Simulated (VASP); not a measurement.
**TaRu under changes of volume**

One of the cells (15.550 Å³/atom); the others are scaled copies at fixed shape and fractional positions:

```
CELL_PARAMETERS angstrom
1.63975 -2.29783 0.00000
1.63975 2.29783 0.00000
0.00000 0.00000 4.12698
ATOMIC_POSITIONS crystal
Ta 0.50000 0.50000 0.50000
Ru 0.00000 0.00000 0.00000
```

The cell comes from a database or a generator and needn't be the stable form of this composition.

```yaml
Program: VASP 6.6.1
Functional: PBEsol
Potentials_or_basis: VASP PAW PBE potentials, release 64 (Ta_pv, Ru_pv)
Cutoff: 520 eV
k_mesh: 8 × 8 × 6
Occupations: fermi-dirac, width 0.05 eV
Spin: no spin polarisation
```

```csv
volume (Å³/atom),energy over the lowest point (meV/atom),pressure (GPa)
14.928,22.07,11.8
15.239,5.31,5.6
15.550,0.00,0.0
15.861,4.96,-5.0
16.172,?,?
```

**Question.** What does the run at 16.172 Å³/atom give?

**Answer.** Energy over the lowest point 19.18 meV/atom; pressure -9.6 GPa.

Worked out: A Birch-Murnaghan fit of order 2 (a polynomial in V^(-2/3)) to the other rows has its minimum at 15.55 Å³/atom with B0 = V·E''(V) = 266 GPa at fixed shape and positions, which overstates the stiffness. It gives 19.28 meV/atom at 16.172 Å³/atom, against the run's 19.18, and -dE/dV = -9.6 GPa, against -9.6.

Energies are extrapolated to zero smearing.

Caveats: the PAW data sets were made with another functional, which shifts forces and pressure a little.

Run times: 5 timed runs behind this (PBEsol equation of state; inputs of 2 atoms) took 33 to 36 s of wall time each (median 34 s), on one MPI rank of Intel Xeon Platinum 8259CL (Skylake/Cascade Lake). Launch command: `mpirun -np 1 vasp_std > vasp.out`. The hosts were shared with other jobs.
